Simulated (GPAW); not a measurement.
# Pd (P6_3/mmc) in GPAW: equation of state with r2SCAN

Aim: the equation of state of Pd with r2SCAN.

All numbers are computed with GPAW 26.7.0; they aren't measurements. Logs are shortened: lines on timing, memory, paths and dates and some standing lists are left out, and cuts for length are marked. The log counts tension as positive stress, the text compression.

## Step 1: The structure

The structure is hexagonal, space group P6_3/mmc (No. 194). The conventional cell has a = 2.784 Å, b = 2.784 Å, c = 4.629 Å, α = 90.00°, β = 90.00°, γ = 120.00°. Pd (site symmetry -6m2) is surrounded by 12 Pd at 2.78 to 2.82 Å.

This isn't the form of Pd at room conditions, which is fcc.

## Step 2: Equation of state, r2SCAN

The input, run.py:

```python
from ase import Atoms
from ase.eos import EquationOfState
from ase.io import Trajectory
from ase.units import GPa
from ase.parallel import parprint
from gpaw import GPAW, PW

atoms = Atoms(['Pd', 'Pd'],
              cell=[[2.7836650458, 0.0, 0.0],
                    [-1.3918325229, 2.4107246453, 0.0],
                    [0.0, 0.0, 4.628893]],
              scaled_positions=[[0.3333333333, 0.6666666667, 0.25],
                                [0.6666666667, 0.3333333333, 0.75]],
              pbc=True)

traj = Trajectory('eos.traj', 'w')
volumes, energies = [], []
for x in [0.94, 0.96, 0.98, 1.0, 1.02, 1.04, 1.06]:
    a = atoms.copy()
    a.set_cell(atoms.cell * x**(1 / 3), scale_atoms=True)
    calc = GPAW(mode=PW(600),
                xc='MGGA_X_R2SCAN+MGGA_C_R2SCAN',
                kpts={'size': (9, 9, 5), 'gamma': True},
                occupations={'name': 'fermi-dirac', 'width': 0.05},
                nbands=29,
                convergence={'density': 1e-05, 'energy': 1e-05},
                maxiter=150,
                txt=f'eos-{x:.2f}.txt')
    a.calc = calc
    energies.append(a.get_potential_energy(force_consistent=True))
    volumes.append(a.get_volume())
    p = -a.get_stress()[:3].mean() / GPa
    calc.write(f'eos-{x:.2f}.gpw')
    traj.write(a)
    parprint(f'{x:.2f} {volumes[-1]:10.4f} A^3 {energies[-1]:14.6f} eV {p:9.3f} GPa', flush=True)

v0, e0, B = EquationOfState(volumes, energies, eos='birchmurnaghan').fit()
parprint(f'V0 = {v0:.4f} A^3, E0 = {e0:.6f} eV, B0 = {B / GPa:.2f} GPa')
```

Potentials or basis: GPAW PAW data sets (gpaw-data 1.2.1), pw.

Command:

```sh
OMP_NUM_THREADS=1 mpirun -n 4 gpaw python run.py
```

Output:

```text
__  _  _
 | _ |_)|_||  |
 |__||  | ||/\| - 26.7.0

Input parameters:
  mode=PW(ecut=600.0),
  convergence={'density': 1e-05, 'energy': 1e-05},
  kpts=MonkhorstPack(size=(9, 9, 5), gamma=True),
  maxiter=150,
  nbands=29,
  occupations=Occupations(name='fermi-dirac', width=0.05),
  xc=XC(name='MGGA_X_R2SCAN+MGGA_C_R2SCAN')

Diagonalizing LCAO Hamiltonian
Converting LCAO to pw mode

          Pd

        Pd

Atoms  # Å, Bohr magnetons
|   | symbol |         x |        y |        z |    initial magnetic moments |
|---|--------|-----------|----------|----------|-----------------------------|
| 0 |     Pd | -0.000000 | 1.585429 | 1.141583 | ( 0.0000,  0.0000,  0.0000) |
| 1 |     Pd |  1.373022 | 0.792714 | 3.424750 | ( 0.0000,  0.0000,  0.0000) |

Unit cell  # Å
| periodic |         x |        y |        z |  lengths |     angles |
|----------|-----------|----------|----------|----------|------------|
|      yes |  2.746043 | 0.000000 | 0.000000 | 2.746043 |  90.000000 |
|      yes | -1.373022 | 2.378143 | 0.000000 | 2.746043 |  90.000000 |
|      yes |  0.000000 | 0.000000 | 4.566333 | 4.566333 | 120.000000 |

Number of symmetries: 12
Symmetry operations  # r_c * U_cc + t_c -> r_c
|    | kind |            matrix            |
|----|------|------------------------------|
|  0 |  σ   |  1, 1, 0,  0,-1, 0,  0, 0, 1 |
|  1 |  S6  |  1, 1, 0, -1, 0, 0,  0, 0,-1 |
|  2 |  E   |  1, 0, 0,  0, 1, 0,  0, 0, 1 |
|  3 |  C2  |  1, 0, 0, -1,-1, 0,  0, 0,-1 |
|  4 |  C2  |  0, 1, 0,  1, 0, 0,  0, 0,-1 |
|  5 |  C3  |  0, 1, 0, -1,-1, 0,  0, 0, 1 |
|  6 |  S6  |  0,-1, 0,  1, 1, 0,  0, 0,-1 |
|  7 |  σ   |  0,-1, 0, -1, 0, 0,  0, 0, 1 |
|  8 |  σ   | -1, 0, 0,  1, 1, 0,  0, 0, 1 |
|  9 |  i   | -1, 0, 0,  0,-1, 0,  0, 0,-1 |
| 10 |  C3  | -1,-1, 0,  1, 0, 0,  0, 0, 1 |
| 11 |  C2  | -1,-1, 0,  0, 1, 0,  0, 0,-1 |

BZ-sampling:
  Number of BZ points: 405
  Number of IBZ points: 50

  Monkhorst-Pack size: [9, 9, 5]
  Monkhorst-Pack shift: [0, 0, 0]

K-points  # in reciprocal-cell coordinates
|     |                                coordinates |     weight |
|-----|--------------------------------------------|------------|
|   0 | (  0.00000000,   0.00000000,   0.00000000) | 0.00246914 |
|   1 | (  0.00000000,   0.00000000,   0.20000000) | 0.00493827 |
|   2 | (  0.00000000,   0.00000000,   0.40000000) | 0.00493827 |
|   3 | (  0.11111111,   0.00000000,  -0.40000000) | 0.01481481 |
|   4 | (  0.11111111,   0.00000000,  -0.20000000) | 0.01481481 |
|   5 | (  0.11111111,   0.00000000,   0.00000000) | 0.01481481 |
|   6 | (  0.11111111,   0.00000000,   0.20000000) | 0.01481481 |
|   7 | (  0.11111111,   0.00000000,   0.40000000) | 0.01481481 |
|   8 | (  0.22222222,  -0.11111111,   0.00000000) | 0.01481481 |
|   9 | (  0.22222222,  -0.11111111,   0.20000000) | 0.02962963 |
| ... |                                            |            |
|  49 | (  0.44444444,   0.44444444,   0.40000000) | 0.02962963 |

Plane wave coefficients: 1020
Cutoff: 600.0 eV

Spin-components: 1 (collinear spins)
Bands:           29
Projectors:      12
Spin-degeneracy: 2
Datatype:        complex128

Parallelization:
  kpt:    4
  domain: 1
  band:   1

Density:
  Valence electrons: 32.0
  Components: 1
  Grid points: [16 16 27]
  Charge: 0.0  # |e|

Potential:
  Grid points: [16 16 27]

species:
  Pd:
    name:    Palladium
    Z:       46.0
    valence: 16
    core:    30
    charge:  0.0  # [|e|]
    compensation charges:
      type: gauss
      rc: 0.38  # [Å]
      lmax: 2
    cutoffs:
      filter: 2.38  # [Å]
      core: 2.28  # [Å]
    projectors
    | kind |    occ | energy [eV] | rcut [Å] |
    |------|--------|-------------|----------|
    |   5s |  0.000 |      -3.315 |    1.228 |
    |   4p |  6.000 |     -51.209 |    1.360 |
    |   5p |  0.000 |      -0.314 |    1.360 |
    |   4d | 10.000 |      -4.047 |    1.228 |
    |    s |        |      23.896 |    1.228 |
    |    d |        |      23.165 |    1.228 |

    Using partial waves for Pd as LCAO basis

Reference energy: -274454.981436  # eV

eigensolver:
  PPCG
  Converge bands: occupied
  niter=2

density mixing:
  MSR1-Mixer
  Pratt-step length: 0.05
  Maximum mixing coefficient: 0.75
  Old densities: 10
  SVD Regularization: 0.005
  Good broyden scale: 1.0
  Trust region scale: 1.0
  Backstep threshold: 4.0
  History deletion threshold: 6.0
  Fourier metric: weight=20.0, sigma=0.015

occupation numbers:
  Fermi-Dirac:
    width: 0.0500  # eV

poisson solver:
  ecut: 4800.0  # eV

xc functional:
  name: MGGA_X_R2SCAN+MGGA_C_R2SCAN with 2 nearest neighbor stencil

convergence criteria:
- Maximum integral of absolute [dens]ity change: 1e-05 electrons / valence electron
- Maximum [total energy] change in last 3 cyles: 1e-05 eV / valence electron
- Maximum integral of absolute [eigenst]ate change: 4e-08 eV^2 / valence electron
maximum number of iterations: 150

SCF iterations
|iter     | |      energy | eigst |  dens |
|---------|-|-------------|-------|-------|
|iter:   1| |  -43.210891 | +0.16 |       |
|iter:   2| |  -34.588352 | -1.20 | -0.97 |
|iter:   3| |  -34.068526 | -2.09 | -1.13 |
|iter:   4| |  -33.803981 | -1.86 | -1.32 |
|iter:   5| |  -33.818528 | -2.64 | -1.82 |
|iter:   6| |  -33.829267 | -2.57 | -2.18 |
|iter:   7| |  -33.827595 | -4.48 | -2.57 |
|iter:   8| |  -33.827562 | -5.49 | -3.26 |
|iter:   9| |  -33.827553c| -6.05 | -3.64 |
|iter:  10| |  -33.827553c| -7.57c| -4.56 |
|iter:  11| |  -33.827553c| -7.64c| -5.39c|

Converged in 11 steps
Energy contributions relative to reference atoms: (reference = -274454.981436)

Energy contributions:
  Kinetic:           4.734881
  Coulomb:         -12.118006
  Zero:             -0.403802
  External:          0.000000
  Xc:              -26.017533
  Entropy:          -0.046188
  Spinorbit:         0.000000
  ----------------------------
  Free energy:     -33.850647
  Extrapolated:    -33.827553

dipole moment: (-0.000000, -0.000001, -0.000001)  # |e|*Ang

Fermi level: 9.121
Eigenvalues  # (at kpt = [0.000, 0.000, 0.000])
| band index |      eig [eV] | occ [0-2] |
|------------|---------------|-----------|
|          0 |       -42.315 |     2.000 |
|        ... |               |           |
|          9 |         6.336 |     2.000 |
|         10 |         6.336 |     2.000 |
|         11 |         6.693 |     2.000 |
|         12 |         6.693 |     2.000 |
|         13 |         7.374 |     2.000 |
|         14 |         7.374 |     2.000 |
[... 8 lines left out ...]
|         23 |        29.977 |     0.000 |
|         24 |        33.337 |     0.000 |
|        ... |               |           |
|         28 |        35.467 |     0.000 |

No gap
No difference between direct/indirect transitions

Stress tensor  # eV/Ang^3
|         x |         y |         z |
|-----------|-----------|-----------|
| -0.015327 |  0.000000 |  0.000000 |
|  0.000000 | -0.015327 |  0.000000 |
|  0.000000 |  0.000000 | -0.021881 |

# Writing to eos-0.96.gpw (mode='')
```

It took 2.8 min on 4 MPI ranks of Arm Neoverse V1, shared host; peak memory 0.59 GiB.

What came out:

```yaml
Equilibrium_volume: "15.13 Å³/atom (rough: see the caveat)"
Bulk_modulus_at_fixed_shape_and_positions: 181 GPa (rough)
```

Energy against volume, from the lowest point:
| volume (Å³/atom) | energy (meV/atom) |
| --- | --- |
| 14.600 | 11.27 |
| 14.910 | 1.65 |
| 15.221 | 0.00 |
| 15.531 | 5.31 |
| 15.842 | 16.66 |
| 16.153 | 33.26 |
| 16.463 | 54.34 |

Caveat: the cell was scaled at fixed shape and fractional positions, which overstates the stiffness of a crystal with free parameters, most of all of layers and chains; the PAW data sets were made with another functional, which shifts forces and pressure a little.
